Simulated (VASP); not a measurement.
Crystal: GaAs.

```
As Ga
1.0
     3.99359    0.00000    0.00000
    -1.99680    3.45855    0.00000
     0.00000    0.00000    6.58611
As Ga
2 2
Cartesian
  1.9968 1.1529 5.7564
  0.0000 2.3057 2.4633
  1.9968 1.1529 3.2929
  0.0000 2.3057 6.5860
```

Measurements of this composition are mostly on another form, of space group No. 216.

```yaml
Program: VASP 6.6.1
Task: relaxation of cell and atoms
Functional: LDA
Potentials_or_basis: VASP PAW LDA potentials, release 64 (As, Ga_d)
Cutoff: 600 eV
k_mesh: 8 × 8 × 4
Occupations: fermi-dirac, width 0.05 eV
Spin: no spin polarisation
```

At the start: pressure -2.1 GPa; volume 22.74 Å³/atom.

How do energy, volume and symmetry change on relaxing?

Over 8 steps the energy falls by 4.6 meV/atom and the volume is 22.06 Å³/atom (-3.0 %); space group P6_3mc (No. 186, to 0.05 Å).

The path:
| step | energy change (eV) | largest force (eV/Å) | pressure (GPa) | volume (Å³) |
| --- | --- | --- | --- | --- |
| 1 | 0.0000 | 0.0016 | -2.10 | 90.97 |
| 2 | -0.0151 | 0.0085 | 0.98 | 87.09 |
| 3 | -0.0186 | 0.0064 | -0.03 | 88.23 |
| 4 | -0.0186 | 0.0064 | 0.09 | 88.17 |
| 5 | -0.0186 | 0.0011 | -0.20 | 88.31 |
| 6 | -0.0186 | 0.0037 | 0.04 | 88.25 |
| 7 | -0.0186 | 0.0011 | -0.08 | 88.26 |
| 8 | -0.0186 | 0.0034 | 0.01 | 88.25 |

Final structure:
```yaml
crystal:
  lattice:
    - [3.95419, 0.00000, 0.00000]
    - [-1.97709, 3.42443, 0.00000]
    - [0.00000, 0.00000, 6.51764]
  atoms:
    - { symbol: As, position: [0.66667, 0.33333, 0.87398] }
    - { symbol: As, position: [0.33333, 0.66667, 0.37398] }
    - { symbol: Ga, position: [0.66667, 0.33333, 0.50002] }
    - { symbol: Ga, position: [0.33333, 0.66667, 0.00002] }
```

Timing: the LDA cell relaxation behind this (4 atoms in its input) took 2.1 min of wall time on one MPI rank of AMD EPYC 9R45 (Zen 5). The command was `mpirun -np 1 vasp_std > vasp.out`. The host was shared with other jobs.
